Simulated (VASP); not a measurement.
Set up this calculation in VASP 6.6.1, as the native input.

- Task: single point
- Functional: PBEsol
- Potentials or basis: VASP PAW PBE potentials, release 64 (S, Zr_sv)
- Cutoff: 520 eV
- k mesh: 6 × 6 × 1
- Occupations: fermi-dirac, width 0.05 eV
- Spin: no spin polarisation
- Dipole correction: yes
- Further INCAR settings: ALGO = Normal; EDIFF = 1e-06; NBANDS = 46

The structure of ZrS lies in POSCAR:

```
ZrS
1.0
    3.5500000000      0.0000000000      0.0000000000
    0.0000000000      3.5500000000      0.0000000000
    0.0000000000      0.0000000000     25.2222000000
S Zr
4 4
Direct
    0.0000000000      0.5000000000      0.2973570902
    0.5000000000      0.0000000000      0.4524664779
    0.0000000000      0.5000000000      0.5475335221
    0.5000000000      0.0000000000      0.7026429098
    0.5000000000      0.0000000000      0.3273782620
    0.0000000000      0.5000000000      0.4224453061
    0.5000000000      0.0000000000      0.5775546939
    0.0000000000      0.5000000000      0.6726217380
```

One way to write it, as run:

INCAR

```
ALGO = Normal ; DIPOL = 0.5 0.5 0.500
EDIFF = 1E-6 ; ENCUT = 520
GGA = PS ; IDIPOL = 3
ISIF = 2 ; ISMEAR = -1
LASPH = True ; LCHARG = False
LDIPOL = True ; LREAL = False
LWAVE = False ; NBANDS = 46
NELM = 60 ; PREC = Accurate
SIGMA = 0.05
```

KPOINTS

```
k-points
0
Gamma
  6 6 1
```

Potentials or basis: VASP PAW PBE potentials, release 64 (S, Zr_sv).

Command:

```console
$ cat potpaw_PBE.64/S/POTCAR potpaw_PBE.64/Zr_sv/POTCAR > POTCAR
$ mpirun -np 1 vasp_std > vasp.out
```

It gave:

```
Largest force          : 0.949 eV/Å
Band gap on the k mesh : none (metal or under the smearing width)
```

Caveat: the PAW data sets were made with another functional, which shifts forces and pressure a little.

Run time: 5.3 min on 1 thread of Intel(R) Xeon(R) Platinum 8375C CPU @ 2.90GHz (Ice Lake) (shared host), peak memory 0.41 GiB.
